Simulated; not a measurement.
## TaNO: field gradients at two levels of theory

Cell: a structure deposited in the COD, its atoms then relaxed with PBE in this cell.

```cif
data_TaNO
_symmetry_space_group_name_H-M 'C2/m'
_symmetry_Int_Tables_number 12
_cell_length_a 12.9862
_cell_length_b 3.8909
_cell_length_c 6.7254
_cell_angle_alpha 90.000
_cell_angle_beta 107.413
_cell_angle_gamma 90.000
loop_
_atom_site_label
_atom_site_type_symbol
_atom_site_symmetry_multiplicity
_atom_site_Wyckoff_symbol
_atom_site_fract_x
_atom_site_fract_y
_atom_site_fract_z
Ta1 Ta 4 i 0.6028 0.0000 0.2076
Ta3 Ta 4 i 0.3103 0.0000 0.1948
N5 N 4 i 0.7595 0.0000 0.1482
N7 N 4 i 0.4455 0.0000 0.1367
O9 O 4 i 0.1338 0.0000 0.2110
O11 O 4 i 0.3597 0.0000 0.4933
```

One atom of each set is listed; the run and its k-mesh use a cell of 12 atoms with edges of 6.78, 6.78, 6.73 Å.

First run. All values are calculated (DFT, PBE, plane waves and PAW, scalar-relativistic, 420 eV cutoff, Γ-centred 8×8×5 k-points, Fermi–Dirac smearing 0.02 eV), not measured.

```json
{"site": "Ta1", "V_zz (10²¹ V/m²)": "-5.77", "η": "0.34"}
{"site": "Ta3", "V_zz (10²¹ V/m²)": "13.72", "η": "0.16"}
{"site": "N5", "V_zz (10²¹ V/m²)": "-0.54", "η": "0.34"}
{"site": "N7", "V_zz (10²¹ V/m²)": "-1.91", "η": "0.80"}
{"site": "O9", "V_zz (10²¹ V/m²)": "-2.76", "η": "0.84"}
{"site": "O11", "V_zz (10²¹ V/m²)": "1.24", "η": "0.57"}
```

Second run. The same atoms and settings, except that the functional is r2SCAN and the cutoff is 500 eV.

**Question.** Given the first result, estimate the second.

**Answer.** 

```tsv
site	V_zz	η	change of V_zz
Ta1	-5.19	0.49	+0.58
Ta3	14.61	0.14	+0.89
N5	-0.51	0.26	+0.03
N7	-1.84	0.89	+0.07
O9	-2.90	0.89	-0.14
O11	1.36	0.60	+0.12
```

The largest change of V_zz is on Ta3, from 13.72 to 14.61. In per cent, |V_zz| changes by -10 to +6 on Ta, -4 on N, +5 to +10 on O (all sites that start above 0.5). Where |V_zz| stays above 0.1, η moves most on Ta1, from 0.34 to 0.49.

Without spin–orbit coupling the gradients at and beside Ta can be off by some per cent, at some sites by more. With these PAW files V_zz is typically within 2 to 3 % of all-electron values, but misses above 10 % occur on Ta.
For the first run: At this cell the principal stresses reach 5 GPa in size with PBE, which can matter for small gradients.

Time and hardware: of two timed runs behind this (inputs of 12 atoms), the shorter needed 22 s of wall time and the longer 31 s, on 4 threads of Intel Xeon 6975P-C (Granite Rapids). Launch command: `dft run input.yaml --threads 4 --pin off --max-ram 8192MiB --backend cpu --events-out ev --progress --plain --runs-dir out`. The hosts were shared with other jobs. The program was a development build.
